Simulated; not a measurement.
Crystal: KNi2S2.

```
CELL_PARAMETERS angstrom
-1.89550 1.89550 6.41450
1.89550 -1.89550 6.41450
1.89550 1.89550 -6.41450
ATOMIC_POSITIONS crystal
Ni 0.25000 0.75000 0.50000
Ni 0.75000 0.25000 0.50000
K 0.00000 0.00000 0.00000
S 0.64000 0.64000 0.00000
S 0.36000 0.36000 0.00000
```

Base run:

| Quantity | Value |
| --- | --- |
| Program | unnamed code |
| Functional | PBEsol |
| Potentials or basis | built-in PAW |
| Cutoff | 420 eV (not typed: the program's choice for these potentials) |
| k mesh | 10 × 10 × 10 |
| Occupations | fermi-dirac, width 0.05 eV |
| Spin | collinear spin, ferromagnetic start |
| Starting moments | [1.0, 1.0, 0.0, 0.0, 0.0] μB |

Its results: band gap on the k mesh none (metal or under the smearing width); pressure -7.4 GPa; net moment 2.43 μB per cell; site moments Ni +0.94; K +0.01; S +0.19 μB; largest force 1.563 eV/Å.

Problem. The run is repeated on the same cell with these changes: functional from PBEsol to LDA. What comes out?

Solution. Band gap on the k mesh none (metal or under the smearing width); pressure -10.6 GPa; net moment 2.17 μB per cell; site moments Ni +0.84; K +0.01; S +0.16 μB; largest force 1.853 eV/Å.

LDA binds more tightly than PBEsol, so the same cell stands under less pressure.

Caveats: the PAW data sets come from PBE, with cores solved anew for the run's functional, which leaves a small shift of forces and pressure; forces of over 1 eV/Å show positions far from the minimum, so gaps and moduli don't describe the material at rest.

Wall time of the runs with 5 atoms in the input: PBEsol band structure, 34 s; LDA band structure, 43 s. They ran on 2 threads of Intel Xeon Platinum 8375C (Ice Lake). Launch command: `dft run input.yaml --threads 2 --pin off --max-ram 5632MiB --backend cpu --events-out ev --progress --plain --runs-dir out`. Each time covers all that its run computed. The hosts were shared, and the program was a development build.
